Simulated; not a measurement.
SrCo2As2:

```xyz
5
Lattice="-1.9908 1.9908 5.7244 1.9908 -1.9908 5.7244 1.9908 1.9908 -5.7244" Properties=species:S:1:pos:R:3 pbc="T T T"
Sr    0.0000    0.0000    0.0000
As    0.0000    0.0000    7.4262
As    0.0000    0.0000    4.0226
Co    1.9908    0.0000    2.8622
Co    0.0000    1.9908    2.8622
```

The cell is a database's computed one.

Base run:

* Program: an electronic-structure code
* Functional: PBE
* Potentials or basis: built-in PAW
* Cutoff: 420 eV (not typed: the program's choice for these potentials)
* k mesh: 9 × 9 × 9
* Occupations: gaussian, width 0.012 eV
* Spin: collinear spin, ferromagnetic start
* Starting moments: [0.0, 0.0, 0.0, 2.0, 2.0] μB

Its results: band gap on the k mesh none (metal or under the smearing width); pressure 2.1 GPa; net moment 1.16 μB per cell; site moments Sr +0.01; As -0.00; Co +0.56 μB; largest force 0.562 eV/Å.

Task: The run is repeated on the same cell with these changes: functional from PBE to BLYP; occupations from gaussian, width 0.012 eV to fermi-dirac, width 0.05 eV. What comes out?

Result: Band gap on the k mesh none (metal or under the smearing width); pressure 7.5 GPa; net moment 1.09 μB per cell; site moments Sr +0.01; As +0.00; Co +0.53 μB; largest force 0.793 eV/Å.

Caveats: the PAW data sets come from PBE, with cores solved anew for the run's functional, which leaves a small shift of forces and pressure (some runs).

Wall-clock times with 5 atoms in the input: PBE single point, 14 s; BLYP band structure, 30 s. They ran on 2 threads of Intel Xeon 6975P-C (Granite Rapids). Launch command: `dft run input.yaml --threads 2 --pin off --max-ram 5632MiB --backend cpu --events-out ev --progress --plain --runs-dir out`. The times give a sense of scale, and aren't a controlled comparison. The hosts were shared, so the times are rough. The program was a development build.
